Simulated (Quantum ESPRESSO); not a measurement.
The system is LuSb.

```xyz
2
Lattice="0.0000 3.0393 3.0393 3.0393 0.0000 3.0393 3.0393 3.0393 0.0000" Properties=species:S:1:pos:R:3 pbc="T T T"
Lu    0.0000    0.0000    0.0000
Sb    3.0393    3.0393    3.0393
```

The cell is a database's computed one.

```yaml
Program: Quantum ESPRESSO 7.5
Task: single point
Functional: PBE
Potentials_or_basis: SSSP 1.3 efficiency PBE
Cutoff: 748 eV
Density_cutoff: 5987 eV
k_mesh: 8 × 8 × 8
Occupations: fermi-dirac, width 0.05 eV
Spin: no spin polarisation
```

On this cell: pressure 0.4 GPa; largest force zero by symmetry; band gap on the k mesh none (metal or under the smearing width).

The same run follows on a disturbed copy (atoms moved at random, drawn with an rms of 0.05 Å):

```xyz
2
Lattice="0.0000 3.0393 3.0393 3.0393 0.0000 3.0393 3.0393 3.0393 0.0000" Properties=species:S:1:pos:R:3 pbc="T T T"
Lu    0.0007    0.0199   -0.0132
Sb    3.0679    3.0439    3.0157
```

What does the disturbed cell give?

The energy (extrapolated to zero smearing) moves by +1.4 meV/atom; pressure 0.4 GPa; largest force 0.169 eV/Å; band gap on the k mesh none (metal or under the smearing width).

Forces on the atoms (eV/Å):
```
Lu   0.141 -0.077 -0.053
Sb  -0.141  0.077  0.053
```

Cost: of two timed runs behind this (PBE single point; inputs of 2 atoms), the shorter needed 1.9 min of wall time and the longer 7.3 min, on one thread of Arm Neoverse V2. Launch command: `OMP_NUM_THREADS=1 pw.x -in pw.in > pw.out`. The hosts were shared, so the times are rough.
